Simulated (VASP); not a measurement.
Runs of VASP 6.6.1 on GaAgS2. It takes space group Cc (No. 9, monoclinic). The conventional cell has a = 8.133 Å, b = 8.134 Å, c = 6.595 Å, α = 90.00°, β = 127.99°, γ = 90.00°. Ag (site symmetry 1) is surrounded by 4 S at 2.55 to 2.56 Å. Ga (site symmetry 1) has 4 S at 2.29 Å as nearest neighbours. Around S (site symmetry 1) lie 2 Ga at 2.29 Å and 2 Ag at 2.55 to 2.56 Å. S (site symmetry 1) is surrounded by 2 Ga at 2.29 Å and 2 Ag at 2.55 Å. The cell comes from a database or a generator and needn't be the stable form of this composition.

```csv
task,level,potentials or basis,cell,cutoff (eV),smearing,gap on the mesh (eV),pressure (GPa),largest force (eV/Å)
single point,PBEsol,"VASP PAW PBE potentials, release 64 (Ag, Ga_d, S)",as given,520,gaussian 0.02 eV,0.98,-1.6,0.28
single point,MS2,"VASP PAW PBE potentials, release 64 (Ag, Ga_d, S)",as given,520,gaussian 0.1 eV,1.39,-0.6,(b)
relaxation of cell and atoms,LDA,"VASP PAW LDA potentials, release 64 (Ag, Ga_d, S)",relaxed,600,fermi-dirac 0.1 eV,(a),0.0,-
optical spectrum,TPSS+D2,"VASP PAW PBE potentials, release 64 (Ag, Ga, S)",as given,500,fermi-dirac 0.1 eV,1.25,-2.4,(c)
```

Alike in all rows: no spin polarisation; k mesh 5 × 5 × 5.

Problem. Fill in the values left out.

Solution. (a) 0.95; (b) 0.06; (c) 0.22.

Caveats: the PAW data sets were made with another functional, which shifts forces and pressure a little (some runs); spectra need much finer meshes, so this one isn't converged (some runs); independent-particle spectra lack excitons (some runs).

A k mesh can miss the band edges, and the runs leave out spin-orbit coupling on Ag, Ga.

The runs don't all hold the same shells in valence.

Runs at the PBE level aren't shown here.

Timing: 4 timed runs behind this (inputs of 8 atoms) took 4.1 to 42 min of wall time each, on one MPI rank of AMD EPYC 9R45 (Zen 5). For example: PBEsol single point, 4.1 min; MS2 single point, 23 min; LDA cell relaxation, 42 min. Launch command: `mpirun -np 1 vasp_std > vasp.out`. Each time covers all that its run computed. The hosts were shared with other jobs, which can slow a run.
